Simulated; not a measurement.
**Point defect: Cl on a S site in WS2**

Level of theory: DFT PBE+D3(BJ), scalar-relativistic, plane waves, PAW. Run with 420 eV cutoff, 2×2×2 k-mesh, Gaussian smearing of 0.01 eV, collinear spin in charge 0 alone.

Host crystal, relaxed:

```
W S
1.0
     3.15409    0.00000    0.00000
    -1.57704    2.73152    0.00000
     0.00000    0.00000   12.14483
W S
2 4
Direct
  0.33333 0.66667 0.75000
  0.66667 0.33333 0.25000
  0.33333 0.66667 0.12034
  0.66667 0.33333 0.62034
  0.33333 0.66667 0.37966
  0.66667 0.33333 0.87966
```

Supercell of 42 atoms, rows in host cell vectors: 2 -1 0; -3 -2 0; 0 0 -1. Atoms relax at the host's cell, keeping the symmetry that the supercell leaves at the site. The cell is small, so energies carry finite-size errors of tenths of an eV. The host's Kohn–Sham gap is 0.88 eV. Atoms are taken from and returned to the elements' standard states. Charged cells are corrected for image charges with the computed static dielectric tensor (mean 11.7) and aligned with the host's potential at far atoms (alignment terms reach 0.21 eV; the program doubts the alignment in some charges, where it is up to 0.21 eV). No band-filling term is added, and the Fermi level counts from the host's valence band top.

Spin-orbit coupling is left out, which matters for the bands and energies of heavy elements. Starting moments were lost in some runs.

Defect: Cl on a S site at (0.333, 0.667, 0.120) of the host cell.

(1) What is the formation energy of the neutral defect?

(2) Does the neutral defect carry a moment, and how do its surroundings relax?

(3) Charges +1, 0, -1 were computed. Which is stable where in the gap?

Results:

(1) 1.63 eV.

(2) It adds no moment. The nearest neighbours before are 3 W at 2.41 Å; after relaxation the atoms near the site are 3 W at 2.52 Å; the largest move is 0.15 Å.

(3) Among the charges computed the stable one is +1 at the valence band top, changing to 0 at 0.58 eV. In charge -1 the extra carrier would gain by moving to a band edge of the host, so it isn't bound in the gap. In charge 0 the cell has partly filled bands: a level of the defect may be part filled, the carrier may sit in the host's bands, or levels may cross between the k points, so transitions that involve it are doubtful. Levels between neighbouring charges: (+1/0) 0.58 eV, (0/-1) 1.09 eV.

Wall-clock times with 42 atoms in the input, where recorded: PBE+D3(BJ) single point, 20 s; PBE+D3(BJ) relaxation (3 runs), 2.4 to 4.6 min each. They ran on 4 threads of Arm Neoverse V1. Launch command: `dft run input.yaml --threads 4 --pin off --max-ram 6144MiB --backend cpu --events-out ev --progress --plain --runs-dir out`. The times give a sense of scale, and aren't a controlled comparison. The machines were shared, so the times are rough. The program was a development build.
